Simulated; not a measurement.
# MnGaGe (P4/nmm): equation of state

Aim: energy against volume of MnGaGe in PBE, for its equilibrium volume and stiffness.

Everything below comes from runs of the program. Logs are shortened: lines on timing, memory, paths and dates and some standing lists are left out, and cuts for length are marked.

## Step 1: The crystal as given

Symmetry: P4/nmm, No. 129, tetragonal system. Conventional cell: a = 3.946 Å, b = 3.946 Å, c = 5.911 Å, α = 90.00°, β = 90.00°, γ = 90.00°. Around Ge (site symmetry 4mm) lie 5 Ga at 2.50 to 2.79 Å and 4 Mn at 2.58 Å. Ga (site symmetry 4mm) is surrounded by 5 Ge at 2.50 to 2.79 Å and 4 Mn at 2.64 Å. Mn (site symmetry -4m2) has 4 Ge at 2.58 Å and 4 Ga at 2.64 Å and 4 Mn at 2.79 Å as nearest neighbours.

The cell is a database's computed one.

## Step 2: Single point, PBE, collinear spin, ferromagnetic start, 14.42 Å³/atom (volume scaled by 0.94)

File input.yaml:

```yaml
crystal:
  lattice:
    - [3.8654046628, 0.0, 0.0]
    - [0.0, 3.8654046628, 0.0]
    - [0.0, 0.0, 5.7902178975]
  atoms:
    - { symbol: Ge, position: [0.5, 0.0, 0.719053] }
    - { symbol: Ge, position: [0.0, 0.5, 0.280947] }
    - { symbol: Ga, position: [0.5, 0.0, 0.296227] }
    - { symbol: Ga, position: [0.0, 0.5, 0.703773] }
    - { symbol: Mn, position: [0.5, 0.5, 0.0], spin: 4.0 }
    - { symbol: Mn, position: [0.0, 0.0, 0.0], spin: 4.0 }
hamiltonian:
  xc: pbe
  pseudopotentials: { kind: paw }
magnetization:
  spin_polarized: true
kpoints:
  mp_grid: { grid: [7, 7, 5] }
scf:
  occupations: { method: fermi_dirac, width: 0.05 }
output:
  forces: true
  stress: true
  eigenvalues: true
```

Potentials or basis: built-in PAW.

Command:

```bash
dft run input.yaml --threads 2 --pin off --max-ram 5120MiB --backend cpu --events-out ev --progress --plain --runs-dir out
```

What it wrote:

```text
Warning: RAYON_NUM_THREADS=2 ignored (pool sized by the plan → 2); use --threads N
Engine: dft, x86_64-unknown-linux-gnu
Pseudopotentials: kind: paw
Pseudopotential: Ge, paw, valence charge 14, recommended cutoff 420 eV (normal), Ge.paw
Pseudopotential: Ga, paw, valence charge 13, recommended cutoff 420 eV (normal), Ga.paw
Pseudopotential: Mn, paw, valence charge 15, recommended cutoff 420 eV (normal), Mn.paw
Functional definition: PBE
  parameter kappa = 0.804
  parameter beta = 0.06672455060314922
  exchange = pbe_x(kappa = kappa, mu = beta*pi^2/3)
  correlation = pbe_c(beta = beta)
Crystal: 6 atoms, lattice volume = 86.514 Å³
Basis set: ecut = 420 eV, 1723 PW (Γ), exchange–correlation on 54×54×80 points (8 copies of the dense FFT grid, shifted against one another)
Bands: 56, of which v1, the nominal top of the filled ones, is band 42 counted from 1 (41 counted from 0)
Symmetry: 16 space group operations
Space group: P4/nmm (ITA 129), of the structure as read, at distance tolerance 4.4e-5 Å
Magnetic group: BNS 129.411 (UNI 1071), of the structure as read, at distance tolerance 4.4e-5 Å
k-points: 30 of 245
Non-local potential: Ge, projectors of the file, l = 0: 2, l = 1: 2, l = 2: 3, l = 3: 1
Non-local potential: Ga, projectors of the file, l = 0: 2, l = 1: 2, l = 2: 3, l = 3: 1
Non-local potential: Mn, projectors of the file, l = 0: 3, l = 1: 2, l = 2: 3, l = 3: 1
PAW form: soft (Blöchl's): semilocal exchange-correlation on the pseudo side does not see the compensation charge
PAW one-centre angular grid: Ge, 590 points (default); XC on 64 Gauss nodes
PAW one-centre angular grid: Ga, 590 points (default); XC on 64 Gauss nodes
PAW one-centre angular grid: Mn, 590 points (default); XC on 64 Gauss nodes
Initial density: superposition of atomic densities (chi_scale 0.1, normalization cell)
Starting moments: Σ|m| = 8 μB on 2 of 6 sites
Initial wavefunctions: pseudopotential atomic-orbital guess
Functional: x = pbe(κ = 0.804, μ = 0.2195149727645171), c = pbe(β = 0.06672455060314922)
SCF iter   1: F=—  HF=-23954.273438 eV  |F-HF|=—  |Δ(HF+E_count)|=         —  Δρ=1.16e-1 (↑1.16e-1 ↓8.69e-2)  dr2=2.73e0  dr2_m=7.79e0  M=3.714 μB ∫|m|=4.377 μB  β_m=0.30  ethr=3.10e-3  ⟨swp⟩=5.7  Hψ=11123  notcnv=0  defer=19
Mixer restart at iter 1: flushing history
preconditioner: auto → Kerker (q_TF=auto, 2.715 Å⁻¹)  [metal: Δε(μ)=0.036 eV  Ē_g=17.266 eV  σ=0.050 eV  W_gap=0.18  n_scr=36 (ndim 8)  ℏωp=32.9 eV  f_vac=0.000  D(μ)=3.81/eV (n_scr^D=36)]
spin=Collinear: Kerker preconditioning applied to the charge; magnetization (m = ρ↑ − ρ↓) channel mixes plain (no charge-response kernel on spin).
SCF iter   2: F=—  HF=-23953.123151 eV  |F-HF|=—  |Δ(HF+E_count)|=    1.15e0  Δρ=6.68e-2 (↑5.82e-2 ↓6.68e-2)  dr2=2.39e0  dr2_m=2.91e0  M=3.946 μB ∫|m|=4.649 μB  β_m=0.51  ethr=3.10e-3  ⟨swp⟩=2.0  Hψ=4442  notcnv=0  defer=304
SCF iter   3: F=—  HF=-23954.570023 eV  |F-HF|=—  |Δ(HF+E_count)|=    1.45e0  Δρ=3.58e-2 (↑3.46e-2 ↓3.58e-2)  dr2=1.61e0  dr2_m=8.95e-1  M=3.502 μB ∫|m|=4.129 μB  β_m=0.74  ethr=2.85e-3  ⟨swp⟩=2.8  Hψ=4480  notcnv=0  defer=307
SCF iter   4: F=—  HF=-23954.102082 eV  |F-HF|=—  |Δ(HF+E_count)|=   4.68e-1  Δρ=1.30e-2 (↑1.30e-2 ↓7.05e-3)  dr2=4.32e-1  dr2_m=6.53e-2  M=3.415 μB ∫|m|=3.897 μB  β_m=0.77  ethr=1.92e-3  ⟨swp⟩=2.6  Hψ=4615  notcnv=0  defer=277
SCF iter   5: F=—  HF=-23954.197107 eV  |F-HF|=—  |Δ(HF+E_count)|=   9.50e-2  Δρ=1.00e-2 (↑3.63e-3 ↓1.00e-2)  dr2=1.24e-1  dr2_m=1.20e-2  M=3.487 μB ∫|m|=3.968 μB  β_m=0.79  ethr=5.14e-4  ⟨swp⟩=2.0  Hψ=5564  notcnv=0  defer=281
SCF iter   6: F=—  HF=-23954.237042 eV  |F-HF|=—  |Δ(HF+E_count)|=         —  Δρ=2.29e-3 (↑2.29e-3 ↓2.28e-3)  dr2=2.34e-2  dr2_m=1.46e-4  M=3.527 μB ∫|m|=4.049 μB  β_m=0.79  ethr=1.48e-4  ⟨swp⟩=2.4  Hψ=5726  notcnv=0  defer=269
Mixer restart at iter 6: flushing history
SCF iter   7: F=—  HF=-23954.236498 eV  |F-HF|=—  |Δ(HF+E_count)|=   5.44e-4  Δρ=2.16e-3 (↑2.16e-3 ↓1.38e-3)  dr2=8.88e-3  dr2_m=8.99e-4  M=3.550 μB ∫|m|=4.081 μB  β_m=0.66  ethr=2.78e-5  ⟨swp⟩=2.0  Hψ=5633  notcnv=0  defer=264
SCF iter   8: F=—  HF=-23954.231939 eV  |F-HF|=—  |Δ(HF+E_count)|=   4.56e-3  Δρ=8.72e-4 (↑7.41e-4 ↓8.72e-4)  dr2=3.67e-3  dr2_m=2.27e-4  M=3.550 μB ∫|m|=4.081 μB  β_m=0.83  ethr=1.06e-5  ⟨swp⟩=2.0  Hψ=5359  notcnv=0  defer=264
SCF iter   9: F=—  HF=-23954.231749 eV  |F-HF|=—  |Δ(HF+E_count)|=   1.90e-4  Δρ=5.06e-4 (↑5.06e-4 ↓2.62e-4)  dr2=5.44e-4  dr2_m=6.90e-5  M=3.567 μB ∫|m|=4.102 μB  β_m=0.88  ethr=4.37e-6  ⟨swp⟩=2.1  Hψ=4041  notcnv=0  defer=264
SCF iter  10: F=—  HF=-23954.231698 eV  |F-HF|=—  |Δ(HF+E_count)|=   5.10e-5  Δρ=2.36e-4 (↑2.32e-4 ↓2.36e-4)  dr2=1.33e-4  dr2_m=7.09e-7  M=3.572 μB ∫|m|=4.108 μB  β_m=0.69  ethr=6.48e-7  ⟨swp⟩=2.0  Hψ=5404  notcnv=0  defer=264
SCF iter  11: F=—  HF=-23954.231641 eV  |F-HF|=—  |Δ(HF+E_count)|=   5.74e-5  Δρ=8.18e-5 (↑4.85e-5 ↓8.18e-5)  dr2=4.24e-6  dr2_m=2.06e-6  M=3.575 μB ∫|m|=4.111 μB  β_m=0.85  ethr=1.58e-7  ⟨swp⟩=2.0  Hψ=5408  notcnv=0  defer=264
SCF iter  12: F=—  HF=-23954.231647 eV  |F-HF|=—  |Δ(HF+E_count)|=   6.24e-6  Δρ=6.61e-5 (↑6.61e-5 ↓5.16e-5)  dr2=1.29e-5  dr2_m=9.28e-8  M=3.576 μB ∫|m|=4.112 μB  β_m=0.85  ethr=5.05e-9  ⟨swp⟩=2.0  Hψ=5903  notcnv=0  defer=264
SCF iter  13: F=—  HF=-23954.231645 eV  |F-HF|=—  |Δ(HF+E_count)|=   2.01e-6  Δρ=2.50e-5 (↑2.50e-5 ↓1.06e-5)  dr2=7.78e-7  dr2_m=7.17e-8  M=3.576 μB ∫|m|=4.113 μB  β_m=0.86  ethr=5.05e-9  ⟨swp⟩=2.0  Hψ=5904  notcnv=0  defer=264
SCF iter  14: F=—  HF=-23954.231645 eV  |F-HF|=—  |Δ(HF+E_count)|=   1.12e-7  Δρ=5.53e-6 (↑5.53e-6 ↓5.42e-6)  dr2=7.19e-8  dr2_m=4.94e-10  M=3.576 μB ∫|m|=4.112 μB  β_m=0.93  ethr=9.27e-10  ⟨swp⟩=2.0  Hψ=5686  notcnv=0  defer=264
SCF iter  15: F=-23954.231645 eV  HF=-23954.231645 eV  |F-HF|=6.44e-9  |Δ(HF+E_count)|=   2.40e-8  Δρ=2.18e-6 (↑1.33e-6 ↓2.18e-6)  dr2=1.39e-8  dr2_m=2.50e-10  M=3.576 μB ∫|m|=4.112 μB  ethr=8.56e-11  ⟨swp⟩=8.6  Hψ=14637  notcnv=0
SCF 1 converged in 15 iterations: F = -23954.231645 eV  dr2 = 1.39e-8
SCF converged after 15 iterations
Magnetization: 3.5757 μB (43.7878 up, 40.2122 down)
Absolute magnetization: 4.1111 μB (∫|ρ↑−ρ↓|, with the PAW one-centre terms)
Spin contamination: 0.1244 ħ² per cell (⟨S²⟩ above its minimum at these occupations)
Per-site moments (μB) at R_I (Å): [(-0.0495451994815678, 1.009905052500438), (-0.0495451994815677, 1.009905052500438), (-0.021713688917944785, 1.009905052500438), (-0.02171368891794492, 1.009905052500438), (1.8268899645379164, 1.0420533389380904), (1.826889964537917, 1.0420533389380904)]
Free energy (F): -23954.231645 eV
Harris-Foulkes:  -23954.231645 eV  (|F-HF|=6.44e-9)
Internal energy: -23954.203490 eV  (E = F + TS)
E sigma→0 (E₀):  -23954.217567 eV
Entropy (-TS):   -0.028155 eV (-4.693 meV/atom)
Fermi energy:    14.719217 eV
--- Per-component energies (eV) ---
  E_band       = -573.157644
  E_kinetic    = 1077.949171
  E_local      = -11541.649772  (includes V_loc(G=0)·N_el)
  E_nonlocal   = 2169.820778
  E_hartree    = 5156.301687
  E_xc         = -522.774446
  E_vxc        = -544.606030  (∫ρ·V_xc dr)
  E_paw        = -10618.304367  (= ΣΔE_a)
  E_vpaw       = -2047.265828  (= ΣTr[D̂ρ^β])
  E_aug_tail   = 0.000377  (compensation charges beyond the density's cutoff)
  E_ewald      = -9675.546918
  E_smearing   = -0.028155  (= −TS)
  E_closure    = -0.000000  (closes the sum)
  Σ components = -23954.231645   (vs F -23954.231645, Δ=0.00e0)
--- Forces (eV/Å), atoms counted from 1 ---
  atom   1  Ge     0.00000000     0.00000000     0.27421403
  atom   2  Ge     0.00000000     0.00000000    -0.27421403
  atom   3  Ga     0.00000000     0.00000000    -0.20337885
  atom   4  Ga     0.00000000     0.00000000     0.20337885
  atom   5  Mn     0.00000000     0.00000000     0.00000000
  atom   6  Mn     0.00000000     0.00000000     0.00000000
  max |Σ_I F_I| component: 2.78e-17 eV/Å
--- Stress (GPa, compression-positive) ---
        5.891722       0.000000       0.000000
        0.000000       5.891722       0.000000
        0.000000       0.000000       5.946029
  P = ⅓ Tr σ = 5.9098 GPa (59.098 kbar)
--- Band table (eV; the first three rows and the last of 60) ---
  k-point 0 ↑: bands = ["-65.4698", "-65.4388", "-34.3445", "-34.3445", "-34.2060", "-34.2060", "-34.1672", "-34.1328", "-10.0721", "-10.0651", "-10.0649", "-10.0591", "-10.0289", "-10.0289", "-10.0230", "-10.0204", "-10.0204", "-10.0170", "-0.5335", "-0.4853", "-0.4531", "-0.4490", "-0.4298", "-0.4298", "-0.4241", "-0.4085", "-0.3992", "-0.3992", "1.8011", "5.2411", "7.7924", "8.7241", "10.8117", "10.8117", "11.7499", "11.7499", "11.7561", "12.1150", "12.8805", "13.1674", "13.2647", "13.2647", "13.7715", "14.4322", "15.1337", "17.4202", "17.4202", "18.5170", "18.6127", "19.5791", "19.5791", "19.7240", "20.0836", "21.2377", "21.2377", "24.0698"]
  k-point 1 ↑: bands = ["-65.4698", "-65.4388", "-34.3445", "-34.3445", "-34.2060", "-34.2060", "-34.1672", "-34.1328", "-10.0714", "-10.0658", "-10.0645", "-10.0594", "-10.0290", "-10.0290", "-10.0226", "-10.0203", "-10.0203", "-10.0169", "-0.5269", "-0.4826", "-0.4557", "-0.4476", "-0.4299", "-0.4299", "-0.4255", "-0.4121", "-0.3989", "-0.3989", "1.9750", "4.5161", "8.3984", "9.1436", "10.5856", "10.5856", "11.6348", "11.7563", "12.1694", "12.1694", "12.7847", "13.2069", "13.2729", "13.2729", "13.7714", "15.1338", "15.1662", "16.5523", "16.5523", "17.9833", "18.1914", "19.1969", "19.8618", "20.5306", "20.5306", "21.6174", "21.6174", "24.2533"]
  k-point 2 ↑: bands = ["-65.4698", "-65.4388", "-34.3445", "-34.3445", "-34.2060", "-34.2060", "-34.1672", "-34.1328", "-10.0697", "-10.0675", "-10.0638", "-10.0602", "-10.0291", "-10.0291", "-10.0218", "-10.0201", "-10.0201", "-10.0168", "-0.5147", "-0.4765", "-0.4616", "-0.4449", "-0.4303", "-0.4303", "-0.4282", "-0.4198", "-0.3984", "-0.3984", "2.4720", "3.4593", "8.6881", "10.3624", "10.3624", "10.4534", "11.2170", "11.7567", "12.3428", "12.7722", "12.7722", "13.2746", "13.3682", "13.3682", "13.7713", "15.1338", "15.4554", "15.4554", "16.2764", "16.4951", "17.7819", "18.7635", "19.9851", "21.7403", "21.7403", "22.6791", "22.6791", "23.1346"]
  k-point 29 ↓: bands = ["-63.4446", "-63.4430", "-32.3876", "-32.3802", "-32.2123", "-32.2104", "-32.2091", "-32.2015", "-10.0850", "-10.0848", "-10.0647", "-10.0646", "-10.0417", "-10.0413", "-10.0334", "-10.0329", "-10.0273", "-10.0271", "-0.5540", "-0.5537", "-0.4443", "-0.4431", "-0.4219", "-0.4204", "-0.4183", "-0.4174", "-0.4129", "-0.4087", "5.4291", "5.7284", "7.6308", "8.0347", "9.0541", "9.7533", "9.8960", "10.4642", "12.3145", "12.4073", "13.2524", "13.3767", "14.9236", "15.0798", "15.5144", "15.5504", "16.4957", "16.5846", "17.3060", "17.5907", "19.3731", "20.1436", "20.1604", "21.0030", "22.9154", "23.2668", "23.9322", "24.7371"]
```

Run time: 7.9 s. Hardware: 2 threads of INTEL XEON PLATINUM 8581C at 2.30GHz (Emerald Rapids), shared host; peak memory 0.61 GiB.

What came out:

- Free energy: -23954.2316 eV
- Pressure: 5.9 GPa
- Largest force: 0.274 eV/Å
- Band gap on the k mesh: none (metal or under the smearing width)
- Net moment: 3.58 μB per cell
- Absolute moment: 4.11 μB per cell
- Site moments: Ge -0.05; Ga -0.02; Mn +1.83 μB

[end of part 1 of 2]
